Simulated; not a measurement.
**NbB2 (P6/mmm): how the settings move a calculation**

Aim: see which settings change the result for NbB2 (P6/mmm), by how much, and at what cost.

Program: an electronic-structure code. Level of theory: reference: DFT PBE, scalar-relativistic, plane waves, PAW. These are calculated values, not measurements.

1 further run of the same task is left out (set aside as unsound or not needed). Runs told in other sessions of the task aren't counted.

**1. The starting structure**

The structure is hexagonal, space group P6/mmm (No. 191). The conventional cell has a = 3.110 Å, b = 3.110 Å, c = 3.270 Å, α = 90.00°, β = 90.00°, γ = 120.00°. Nb (site symmetry 6/mmm) has 12 B at 2.43 Å in its first shell of neighbours. Around B (site symmetry -6m2) lie 3 B at 1.80 Å and 6 Nb at 2.43 Å.

As a file:

```cif
data_structure
_symmetry_space_group_name_H-M 'P 1'
_symmetry_Int_Tables_number 1
_cell_length_a 3.1100
_cell_length_b 3.1100
_cell_length_c 3.2700
_cell_angle_alpha 90.000
_cell_angle_beta 90.000
_cell_angle_gamma 120.000
_cell_volume 27.39
loop_
_atom_site_label
_atom_site_type_symbol
_atom_site_fract_x
_atom_site_fract_y
_atom_site_fract_z
_atom_site_occupancy
Nb1 Nb 0.00000 0.00000 0.00000 1
B1 B 0.33333 0.66667 0.50000 1
B2 B 0.66667 0.33333 0.50000 1
```

**2. Reference**

Input file input.yaml:

```yaml
crystal:
  lattice:
    - [3.1100020477, 0.0, 0.0]
    - [-1.5550010239, 2.6933407792, 0.0]
    - [0.0, 0.0, 3.2700017005]
  atoms:
    - { symbol: Nb, position: [0.0, 0.0, 0.0] }
    - { symbol: B, position: [0.3333333333, 0.6666666667, 0.5] }
    - { symbol: B, position: [0.6666666667, 0.3333333333, 0.5] }
basis:
  ecutwfc: 420
  ecutrho_ratio: 4
kpoints:
  mp_grid: { grid: [8, 8, 8] }
hamiltonian:
  xc: pbe
scf:
  occupations: { method: gaussian, width: 0.05 }
output:
  forces: true
  stress: true
  eigenvalues: true
relax:
  f_tol: 0.015
  max_steps: 40
  cell: { stress_tol: 0.15, fix: [volume] }
```

Run with:

```bash
$ dft run input.yaml --threads 4 --pin off --max-ram 8192MiB --backend cpu --events-out ev --progress --plain --runs-dir out
```

The main lines of its log:

```text
[...]
Basis set: ecut = 420 eV, 551 PW (Γ), exchange–correlation on 48×48×48 points (8 copies of the dense FFT grid, shifted against one another)
[...]
k-points: 50 of 512
[...]
SCF iter   1: F=—  HF=-4866.298030 eV  |F-HF|=—  |Δ(HF+E_count)|=         —  Δρ=1.42e-3  dr2=1.31e-4  ethr=1.77e-3  ⟨swp⟩=5.7  Hψ=3759  notcnv=0
preconditioner: auto → none  [metal: Δε(μ)=0.045 eV  Ē_g=9.442 eV  σ=0.050 eV  W_gap=0.48  n_scr=8 (ndim 8)  ℏωp=23.5 eV  f_vac=0.000  D(μ)=0.90/eV (n_scr^D=8)  sad-step TF]
SCF iter   2: F=—  HF=-4866.297905 eV  |F-HF|=—  |Δ(HF+E_count)|=   1.25e-4  Δρ=8.17e-4  dr2=5.29e-5  ethr=6.87e-7  ⟨swp⟩=2.3  Hψ=1443  notcnv=0
[...]
relax step   1: F+E_penalty+E_count = -4866.29794628 eV  Δ(F+E_penalty+E_count) = +0.000e0 eV  max|allowed force component| = 3.022e-16 eV/Å  Δτ_max = 0.0000 Å  P = +4.557 GPa  Ω = 27.391 Å³  fix = [volume]  reactions: volume +4.557 GPa  (6 SCF iters, dr2 thre
[...]
relax step   2: F+E_penalty+E_count = -4866.30568536 eV  Δ(F+E_penalty+E_count) = -7.739e-3 eV  max|allowed force component| = 1.727e-16 eV/Å  Δτ_max = 0.0000 Å  P = +4.854 GPa  Ω = 27.391 Å³  energy of the carried Pulay correction = +2.128e-5 eV  fix = [volum
[...]
relax step   3: F+E_penalty+E_count = -4866.30855404 eV  Δ(F+E_penalty+E_count) = -2.869e-3 eV  max|allowed force component| = 3.577e-16 eV/Å  Δτ_max = 0.0000 Å  P = +5.066 GPa  Ω = 27.391 Å³  energy of the carried Pulay correction = +3.590e-5 eV  fix = [volum
Basis set: ecut = 420 eV, 563 PW (Γ), exchange–correlation on 48×48×48 points (8 copies of the dense FFT grid, shifted against one another)
[...]
relax step   4: F+E_penalty+E_count = -4866.30853816 eV  Δ(F+E_penalty+E_count) = +1.588e-5 eV  max|allowed force component| = 2.467e-16 eV/Å  Δτ_max = 0.0000 Å  P = +5.138 GPa  Ω = 27.391 Å³  energy of the carried Pulay correction = +4.027e-5 eV  fix = [volum
[...]
relax step   5: F+E_penalty+E_count = -4866.30861212 eV  Δ(F+E_penalty+E_count) = -5.809e-5 eV  max|allowed force component| = 3.022e-16 eV/Å  Δτ_max = 0.0000 Å  P = +5.098 GPa  Ω = 27.391 Å³  energy of the carried Pulay correction = +3.787e-5 eV  fix = [volum
[...]
SCF iter   7: F=-4866.308682 eV  HF=-4866.308682 eV  |F-HF|=1.82e-12  |Δ(HF+E_count)|=    0.00e0  Δρ=9.55e-10  dr2=3.11e-16  ethr=1.00e-12  ⟨swp⟩=1.0  Hψ=700  notcnv=0
SCF iter   8: F=-4866.308682 eV  HF=-4866.308682 eV  |F-HF|=0.00e0  |Δ(HF+E_count)|=  1.82e-12  Δρ=1.29e-10  dr2=1.47e-18  ethr=1.00e-12  ⟨swp⟩=1.0  Hψ=1600  notcnv=0
[...]
relax step   6: F+E_penalty+E_count = -4866.30868204 eV  Δ(F+E_penalty+E_count) = -6.991e-5 eV  max|allowed force component| = 3.053e-16 eV/Å  Δτ_max = 0.0000 Å  P = +5.106 GPa  Ω = 27.391 Å³  fix = [volume]  reactions: volume +5.106 GPa  stress off target by 
[...]
SCF converged after 8 iterations
Free energy (F): -4866.308682 eV
[...]
E sigma→0 (E₀):  -4866.308234 eV
[...]
Fermi energy:    18.681344 eV
[...]
  P = ⅓ Tr σ = 5.1062 GPa (51.062 kbar)
[...]
--- Relaxed structure (5 steps of the walk, 4 accepted, 1 SCFs on fresh bases) ---
[...]
```

Run time: 2.9 s. Hardware: 4 threads of Arm Neoverse V1, shared host; peak memory 0.32 GiB.

**3. Changing settings: ecutwfc 44.1 Ry, hubbard.sites [{species: Nb, l: d, u_eff: 2.0}], hubbard.double_counting fll, dispersion d3bj**

Input file input.yaml:

```yaml
crystal:
  lattice:
    - [3.074253498649, 2.853560428346e-11, 6.214537207398e-30]
    - [-1.537126749349, 2.662381627489, 5.795466231287e-19]
    - [3.064219691807e-33, 7.036311401143e-19, 3.346493428815]
  atoms:
    - { symbol: Nb, position: [-7.580980285961e-35, -5.958925185869e-35, 1.15912692209e-69] }
    - { symbol: B, position: [0.3333333333333, 0.6666666666667, 0.5] }
    - { symbol: B, position: [0.6666666666667, 0.3333333333333, 0.5] }
basis:
  ecutwfc: "44.1 Ry"
  ecutrho_ratio: 4
kpoints:
  mp_grid: { grid: [8, 8, 8] }
hamiltonian:
  xc: pbe
  hubbard: { sites: [{ species: Nb, l: d, u_eff: 2.0 }], double_counting: fll }
  dispersion: d3bj
scf:
  occupations: { method: gaussian, width: 0.05 }
output:
  forces: true
  stress: true
  write_density: true
  write_potential: true
  elf: true
  volumetric_format: npy
```

Run with:

```bash
$ dft run input.yaml --threads 4 --pin off --max-ram 8192MiB --backend cpu --events-out ev --progress --plain --runs-dir out
```

The log of the run:

```text
Warning: RAYON_NUM_THREADS=4 ignored (pool sized by the plan → 4); use --threads N
Nb: projections on atomic orbitals take those of the free atom [Ar 3d10] 4s2 4p6 4d4 5s1, of charge +0.00 (hamiltonian.pseudopotentials.projection_atoms); the dataset's partial waves leave at most 4.9e-6 of an orbital's norm unspanned inside its sphere
B: projections on atomic orbitals take those of the free atom [He] 2s2 2p1, of charge +0.00 (hamiltonian.pseudopotentials.projection_atoms); the dataset's partial waves leave at most 3.0e-9 of an orbital's norm unspanned inside its sphere
Engine: dft, aarch64-unknown-linux-gnu
Pseudopotentials: kind: paw
Pseudopotential: Nb, paw, valence charge 13, recommended cutoff 420 eV (normal), Nb.paw
Pseudopotential: B, paw, valence charge 3, recommended cutoff 420 eV (normal), B.paw
Functional definition: PBE
  parameter kappa = 0.804
  parameter beta = 0.06672455060314922
  exchange = pbe_x(kappa = kappa, mu = beta*pi^2/3)
  correlation = pbe_c(beta = beta)
Crystal: 3 atoms, lattice volume = 27.391 Å³
Basis set: ecut = 600.0110667240353 eV, 901 PW (Γ), exchange–correlation on 50×50×54 points (8 copies of the dense FFT grid, shifted against one another)
Bands: 14, of which v1, the nominal top of the filled ones, is band 10 counted from 1 (9 counted from 0)
Symmetry: 24 space group operations
Space group: P6/mmm (ITA 191), of the structure as read, at distance tolerance 3.0e-5 Å
k-points: 50 of 512
Non-local potential: Nb, projectors of the file, l = 0: 3, l = 1: 2, l = 2: 2, l = 3: 1
Non-local potential: B, projectors of the file, l = 0: 2, l = 1: 2, l = 2: 1
PAW form: soft (Blöchl's): semilocal exchange-correlation on the pseudo side does not see the compensation charge
PAW one-centre angular grid: Nb, 590 points (default); XC on 64 Gauss nodes
PAW one-centre angular grid: B, 110 points (default); XC on 64 Gauss nodes
Initial density: superposition of atomic densities (chi_scale 0.1, normalization cell, long waves kept (reshape's long-wave potential 0.00 eV rms))
Initial wavefunctions: pseudopotential atomic-orbital guess
Functional: x = pbe(κ = 0.804, μ = 0.2195149727645171), c = pbe(β = 0.06672455060314922)
SCF iter   1: F=—  HF=-4868.138877 eV  |F-HF|=—  |Δ(HF+E_count)|=         —  Δρ=1.36e-1  dr2=9.90e0  ethr=3.10e-3  ⟨swp⟩=5.8  Hψ=3622  notcnv=0
preconditioner: auto → none  [metal: Δε(μ)=0.018 eV  Ē_g=10.675 eV  σ=0.050 eV  W_gap=0.20  n_scr=8 (ndim 8)  ℏωp=23.5 eV  f_vac=0.000  D(μ)=1.78/eV (n_scr^D=20)  sad-step TF]
SCF iter   2: F=—  HF=-4865.656132 eV  |F-HF|=—  |Δ(HF+E_count)|=    2.48e0  Δρ=5.76e-2  dr2=1.61e0  ethr=3.10e-3  ⟨swp⟩=2.5  Hψ=1711  notcnv=0  defer=26
SCF iter   3: F=—  HF=-4865.251042 eV  |F-HF|=—  |Δ(HF+E_count)|=   4.05e-1  Δρ=1.26e-2  dr2=5.13e-2  ethr=3.10e-3  ⟨swp⟩=2.6  Hψ=1496  notcnv=0  defer=30
SCF iter   4: F=—  HF=-4865.253596 eV  |F-HF|=—  |Δ(HF+E_count)|=   2.55e-3  Δρ=2.32e-3  dr2=1.12e-3  ethr=2.70e-4  ⟨swp⟩=2.8  Hψ=1408  notcnv=0  defer=29
SCF iter   5: F=—  HF=-4865.253578 eV  |F-HF|=—  |Δ(HF+E_count)|=   1.87e-5  Δρ=9.11e-4  dr2=2.26e-4  ethr=5.90e-6  ⟨swp⟩=2.6  Hψ=1060  notcnv=0  defer=29
SCF iter   6: F=—  HF=-4865.253539 eV  |F-HF|=—  |Δ(HF+E_count)|=   3.88e-5  Δρ=1.12e-4  dr2=2.57e-6  ethr=1.19e-6  ⟨swp⟩=2.8  Hψ=1062  notcnv=0  defer=29
SCF iter   7: F=—  HF=-4865.253536 eV  |F-HF|=—  |Δ(HF+E_count)|=   2.82e-6  Δρ=2.96e-5  dr2=3.56e-7  ethr=1.35e-8  ⟨swp⟩=2.7  Hψ=1122  notcnv=0  defer=29
SCF iter   8: F=-4865.253536 eV  HF=-4865.253536 eV  |F-HF|=7.82e-11  |Δ(HF+E_count)|=   6.51e-8  Δρ=2.68e-6  dr2=9.74e-10  ethr=5.26e-10  ⟨swp⟩=11.7  Hψ=4821  notcnv=0
SCF 1 converged in 8 iterations: F = -4865.253536 eV  dr2 = 9.74e-10
SCF converged after 8 iterations
Free energy (F): -4865.253536 eV
Harris-Foulkes:  -4865.253536 eV  (|F-HF|=7.82e-11)
Internal energy: -4865.252779 eV  (E = F + TS)
E sigma→0 (E₀):  -4865.253157 eV
Entropy (-TS):   -0.000757 eV (-0.252 meV/atom)
Fermi energy:    18.768983 eV
--- Per-component energies (eV) ---
  E_band       = -15.887385
  E_kinetic    = 498.738957
  E_local      = -700.602839  (includes V_loc(G=0)·N_el)
  E_nonlocal   = 140.426546
  E_hartree    = 225.448632
  E_xc         = -243.097132
  E_vxc        = -293.701900  (∫ρ·V_xc dr)
  E_hubbard    = 2.418356  (on-site DFT+U / exact-exchange correction)
  E_vhub       = 0.720092  (the Hubbard potential's part of the band-sum identity)
  E_paw        = -3230.303434  (= ΣΔE_a)
  E_vpaw       = -112.364947  (= ΣTr[D̂ρ^β])
  E_aug_tail   = 0.000001  (compensation charges beyond the density's cutoff)
  E_ewald      = -1556.919514
  E_disp       = -1.362352  (pairwise vdW)
  E_smearing   = -0.000757  (= −TS)
  E_closure    = 0.000000  (closes the sum)
  Σ components = -4865.253536   (vs F -4865.253536, Δ=0.00e0)
--- Forces (eV/Å), atoms counted from 1 ---
  atom   1  Nb    -0.00000000    -0.00000000     0.00000000
  atom   2  B     -0.00000000    -0.00000000    -0.00000000
  atom   3  B      0.00000000     0.00000000     0.00000000
  max |Σ_I F_I| component: 5.55e-17 eV/Å
--- Stress (GPa, compression-positive) ---
       -2.994231      -0.000000      -0.000000
       -0.000000      -2.994231      -0.000000
       -0.000000      -0.000000      -1.377195
  P = ⅓ Tr σ = -2.4552 GPa (-24.552 kbar)
--- Band table (eV; the first three rows and the last of 50) ---
  k-point 0: bands = ["-37.2133", "-13.4056", "-12.9181", "-12.9181", "4.3280", "14.4403", "14.5083", "14.5083", "15.3541", "20.0860", "20.0860", "21.7207", "21.7207", "23.1351"]
  k-point 1: bands = ["-37.2101", "-13.4560", "-12.9143", "-12.9143", "4.5717", "13.4580", "14.6791", "14.6791", "16.2199", "19.2988", "19.2988", "21.2107", "21.2107", "23.2934"]
  k-point 2: bands = ["-37.2021", "-13.5757", "-12.9050", "-12.9050", "5.2363", "12.0348", "15.1851", "15.1851", "17.4191", "18.1909", "18.1909", "19.9994", "19.9994", "23.2311"]
  k-point 49: bands = ["-37.0865", "-13.5345", "-13.5147", "-13.3084", "8.0554", "9.1897", "12.4474", "14.0342", "14.6604", "20.8697", "22.9876", "23.0340", "23.5463", "24.4494"]
Occupation matrices written to <dir>
```

Run time: 1.3 s. Hardware: 4 threads of Arm Neoverse V1, shared host; peak memory 0.35 GiB.

Changing the cutoff, Hubbard U, double counting of the Hubbard term and dispersion term moves the energy by +351.7 meV/atom, and the pressure goes from 5.1 to -2.5 GPa. The U term adds an energy of its own, so the shift says nothing about which run is better. The dispersion term itself accounts for -454.1 meV/atom of it.

**4. Changed: n_extra_bands 4**

Input file input.yaml:

```yaml
crystal:
  lattice:
    - [3.074253498649, 2.853560428346e-11, 6.214537207398e-30]
    - [-1.537126749349, 2.662381627489, 5.795466231287e-19]
    - [3.064219691807e-33, 7.036311401143e-19, 3.346493428815]
  atoms:
    - { symbol: Nb, position: [-7.580980285961e-35, -5.958925185869e-35, 1.15912692209e-69] }
    - { symbol: B, position: [0.3333333333333, 0.6666666666667, 0.5] }
    - { symbol: B, position: [0.6666666666667, 0.3333333333333, 0.5] }
basis:
  ecutwfc: 420
  ecutrho_ratio: 4
kpoints:
  mp_grid: { grid: [8, 8, 8] }
hamiltonian:
  xc: pbe
scf:
  occupations: { method: gaussian, width: 0.05 }
  n_extra_bands: 4
output:
  forces: true
  stress: true
```

Run with:

```bash
$ dft run input.yaml --threads 4 --pin off --max-ram 8192MiB --backend cpu --events-out ev --progress --plain --runs-dir out
```

The log of the run:

```text
Warning: RAYON_NUM_THREADS=4 ignored (pool sized by the plan → 4); use --threads N
scf.n_extra_bands = 4 over 10 filled bands (N_el = 19.0): the run solves 14 bands
[... 9 set-up lines as earlier in the session ...]
Crystal: 3 atoms, lattice volume = 27.391 Å³
Basis set: ecut = 420 eV, 551 PW (Γ), exchange–correlation on 48×48×48 points (8 copies of the dense FFT grid, shifted against one another)
Bands: 14, of which v1, the nominal top of the filled ones, is band 10 counted from 1 (9 counted from 0)
[... 2 set-up lines as earlier in the session ...]
k-points: 50 of 512
[... 5 set-up lines as earlier in the session ...]
Initial density: superposition of atomic densities (neutral atoms: chi_scale 0, normalization atom), corrected by the library's trained network
[... 2 set-up lines as earlier in the session ...]
SCF iter   1: F=—  HF=-4866.309065 eV  |F-HF|=—  |Δ(HF+E_count)|=         —  Δρ=2.82e-3  dr2=1.15e-3  ethr=1.77e-3  ⟨swp⟩=5.6  Hψ=3747  notcnv=0
preconditioner: auto → none  [insulator: Δε(μ)=0.082 eV  Ē_g=9.412 eV  σ=0.050 eV  W_gap=0.74  n_scr=8 (ndim 8)  ℏωp=23.5 eV  f_vac=0.000  D(μ)=0.59/eV (n_scr^D=2)  ε∞_Penn≈7.3]
SCF iter   2: F=—  HF=-4866.308660 eV  |F-HF|=—  |Δ(HF+E_count)|=   4.05e-4  Δρ=1.18e-3  dr2=1.15e-4  ethr=6.04e-6  ⟨swp⟩=2.0  Hψ=1337  notcnv=0
SCF iter   3: F=—  HF=-4866.308680 eV  |F-HF|=—  |Δ(HF+E_count)|=   2.04e-5  Δρ=2.63e-4  dr2=4.94e-6  ethr=6.06e-7  ⟨swp⟩=1.3  Hψ=782  notcnv=0
SCF iter   4: F=—  HF=-4866.308682 eV  |F-HF|=—  |Δ(HF+E_count)|=   1.94e-6  Δρ=1.90e-5  dr2=6.70e-8  ethr=2.60e-8  ⟨swp⟩=2.1  Hψ=797  notcnv=0
iter 5 did not close the SCF: its close was put off for the readings that it lacked (scf_convergence_deferred on its scf_iter line)
SCF iter   5: F=-4866.308682 eV  HF=-4866.308682 eV  |F-HF|=1.05e-9  |Δ(HF+E_count)|=   2.70e-9  Δρ=4.81e-6  dr2=1.92e-9  ethr=3.53e-10  ⟨swp⟩=2.0  Hψ=1084  notcnv=0
SCF iter   6: F=-4866.308682 eV  HF=-4866.308682 eV  |F-HF|=2.09e-11  |Δ(HF+E_count)|=   1.27e-9  Δρ=7.03e-7  dr2=3.56e-11  ethr=1.01e-11  ⟨swp⟩=1.0  Hψ=2047  notcnv=0
SCF 1 converged in 6 iterations: F = -4866.308682 eV  dr2 = 3.56e-11
SCF converged after 6 iterations
Free energy (F): -4866.308682 eV
Harris-Foulkes:  -4866.308682 eV  (|F-HF|=2.09e-11)
Internal energy: -4866.307785 eV  (E = F + TS)
E sigma→0 (E₀):  -4866.308234 eV
Entropy (-TS):   -0.000897 eV (-0.299 meV/atom)
Fermi energy:    18.681343 eV
--- Per-component energies (eV) ---
  E_band       = -15.993566
  E_kinetic    = 498.775697
  E_local      = -701.420772  (includes V_loc(G=0)·N_el)
  E_nonlocal   = 140.616769
  E_hartree    = 226.079764
  E_xc         = -243.068144
  E_vxc        = -293.672884  (∫ρ·V_xc dr)
  E_paw        = -3230.371592  (= ΣΔE_a)
  E_vpaw       = -112.451897  (= ΣTr[D̂ρ^β])
  E_aug_tail   = 0.000007  (compensation charges beyond the density's cutoff)
  E_ewald      = -1556.919514
  E_smearing   = -0.000897  (= −TS)
  E_closure    = -0.000000  (closes the sum)
  Σ components = -4866.308682   (vs F -4866.308682, Δ=0.00e0)
--- Forces (eV/Å), atoms counted from 1 ---
  atom   1  Nb     0.00000000     0.00000000     0.00000000
  atom   2  B     -0.00000000     0.00000000    -0.00000000
  atom   3  B      0.00000000    -0.00000000     0.00000000
  max |Σ_I F_I| component: 7.40e-17 eV/Å
--- Stress (GPa, compression-positive) ---
        5.076891      -0.000000      -0.000000
       -0.000000       5.076891      -0.000000
       -0.000000      -0.000000       5.164983
  P = ⅓ Tr σ = 5.1063 GPa (51.063 kbar)
```

It took 0.49 s on 4 threads of Arm Neoverse V1, shared host; peak memory 0.29 GiB.

The changed keys (n_extra_bands) make no visible difference here (energy 0.0 meV/atom).

**5. Changed: xc_grid 3**

Input file input.yaml:

```yaml
crystal:
  lattice:
    - [3.074253498649, 2.853560428346e-11, 6.214537207398e-30]
    - [-1.537126749349, 2.662381627489, 5.795466231287e-19]
    - [3.064219691807e-33, 7.036311401143e-19, 3.346493428815]
  atoms:
    - { symbol: Nb, position: [-7.580980285961e-35, -5.958925185869e-35, 1.15912692209e-69] }
    - { symbol: B, position: [0.3333333333333, 0.6666666666667, 0.5] }
    - { symbol: B, position: [0.6666666666667, 0.3333333333333, 0.5] }
basis:
  ecutwfc: 420
  ecutrho_ratio: 4
  xc_grid: 3
kpoints:
  mp_grid: { grid: [8, 8, 8] }
hamiltonian:
  xc: pbe
scf:
  occupations: { method: gaussian, width: 0.05 }
output:
  forces: true
  stress: true
```

Run with:

```bash
$ dft run input.yaml --threads 4 --pin off --max-ram 8192MiB --backend cpu --events-out ev --progress --plain --runs-dir out
```

The log of the run:

```text
Warning: RAYON_NUM_THREADS=4 ignored (pool sized by the plan → 4); use --threads N
[... 9 set-up lines as earlier in the session ...]
Crystal: 3 atoms, lattice volume = 27.391 Å³
Basis set: ecut = 420 eV, 551 PW (Γ), exchange–correlation on 72×72×72 points (27 copies of the dense FFT grid, shifted against one another)
Bands: 14, of which v1, the nominal top of the filled ones, is band 10 counted from 1 (9 counted from 0)
[... 2 set-up lines as earlier in the session ...]
k-points: 50 of 512
[... 8 set-up lines as earlier in the session ...]
SCF iter   1: F=—  HF=-4866.309064 eV  |F-HF|=—  |Δ(HF+E_count)|=         —  Δρ=2.82e-3  dr2=1.15e-3  ethr=1.77e-3  ⟨swp⟩=5.6  Hψ=3747  notcnv=0
preconditioner: auto → none  [insulator: Δε(μ)=0.082 eV  Ē_g=9.412 eV  σ=0.050 eV  W_gap=0.74  n_scr=8 (ndim 8)  ℏωp=23.5 eV  f_vac=0.000  D(μ)=0.59/eV (n_scr^D=2)  ε∞_Penn≈7.3]
SCF iter   2: F=—  HF=-4866.308659 eV  |F-HF|=—  |Δ(HF+E_count)|=   4.05e-4  Δρ=1.18e-3  dr2=1.15e-4  ethr=6.04e-6  ⟨swp⟩=2.0  Hψ=1337  notcnv=0
SCF iter   3: F=—  HF=-4866.308679 eV  |F-HF|=—  |Δ(HF+E_count)|=   2.02e-5  Δρ=2.63e-4  dr2=4.94e-6  ethr=6.06e-7  ⟨swp⟩=1.3  Hψ=782  notcnv=0
SCF iter   4: F=—  HF=-4866.308683 eV  |F-HF|=—  |Δ(HF+E_count)|=   3.32e-6  Δρ=1.90e-5  dr2=6.70e-8  ethr=2.60e-8  ⟨swp⟩=2.1  Hψ=790  notcnv=0
iter 5 did not close the SCF: its close was put off for the readings that it lacked (scf_convergence_deferred on its scf_iter line)
SCF iter   5: F=-4866.308683 eV  HF=-4866.308683 eV  |F-HF|=1.04e-9  |Δ(HF+E_count)|=   2.78e-9  Δρ=4.80e-6  dr2=1.92e-9  ethr=3.53e-10  ⟨swp⟩=2.0  Hψ=1084  notcnv=0
SCF iter   6: F=-4866.308683 eV  HF=-4866.308683 eV  |F-HF|=2.18e-11  |Δ(HF+E_count)|=   1.29e-9  Δρ=7.03e-7  dr2=3.56e-11  ethr=1.01e-11  ⟨swp⟩=1.0  Hψ=2048  notcnv=0
SCF 1 converged in 6 iterations: F = -4866.308683 eV  dr2 = 3.56e-11
SCF converged after 6 iterations
Free energy (F): -4866.308683 eV
Harris-Foulkes:  -4866.308683 eV  (|F-HF|=2.18e-11)
Internal energy: -4866.307786 eV  (E = F + TS)
E sigma→0 (E₀):  -4866.308234 eV
Entropy (-TS):   -0.000897 eV (-0.299 meV/atom)
Fermi energy:    18.681343 eV
--- Per-component energies (eV) ---
  E_band       = -15.993564
  E_kinetic    = 498.775696
  E_local      = -701.420772  (includes V_loc(G=0)·N_el)
  E_nonlocal   = 140.616768
  E_hartree    = 226.079765
  E_xc         = -243.068144
  E_vxc        = -293.672883  (∫ρ·V_xc dr)
  E_paw        = -3230.371592  (= ΣΔE_a)
  E_vpaw       = -112.451896  (= ΣTr[D̂ρ^β])
  E_aug_tail   = 0.000007  (compensation charges beyond the density's cutoff)
  E_ewald      = -1556.919514
  E_smearing   = -0.000897  (= −TS)
  E_closure    = 0.000000  (closes the sum)
  Σ components = -4866.308683   (vs F -4866.308683, Δ=0.00e0)
--- Forces (eV/Å), atoms counted from 1 ---
  atom   1  Nb     0.00000000     0.00000000     0.00000000
  atom   2  B     -0.00000000    -0.00000000    -0.00000000
  atom   3  B      0.00000000     0.00000000     0.00000000
  max |Σ_I F_I| component: 7.40e-17 eV/Å
--- Stress (GPa, compression-positive) ---
        5.076905      -0.000000      -0.000000
       -0.000000       5.076905      -0.000000
       -0.000000      -0.000000       5.164999
  P = ⅓ Tr σ = 5.1063 GPa (51.063 kbar)
```

It took 0.5 s on 4 threads of Arm Neoverse V1, shared host; peak memory 0.31 GiB.

Changing the numerical grids hardly moves the energy: 0.0 meV/atom.

**6. Comparison**

| run | ending | energy change | pressure (GPa) | gap (eV) | force (eV/Å) | cycles | time |
| --- | --- | --- | --- | --- | --- | --- | --- |
| reference | converged | 0 | 5.1 | 0.00 | 0.00 | - | 2.9 s |
| 1: ecutwfc 44.1 Ry, hubbard.sites [{species: Nb, l: d, u_eff: 2.0}], hubbard.double_counting fll, dispersion d3bj | converged | +351.7 meV/atom (Hubbard term changed: no physical gain or loss) (dispersion and other settings together) | -2.5 | 0.00 | 0.00 | 8 | 1.3 s |
| 2: n_extra_bands 4 | converged | 0.0 meV/atom | 5.1 | 0.00 | 0.00 | 6 | 0.49 s |
| 3: xc_grid 3 | converged | 0.0 meV/atom | 5.1 | 0.00 | 0.00 | 6 | 0.5 s |

Times don't compare one to one where runs were asked for different outputs or read a saved state (see the inputs); cycles may leave out searches for a lower state.

**Reading.** Of the converged runs whose energies compare with the reference's, none moves it noticeably. A changed U is a change of model: its shifts are not errors of convergence.
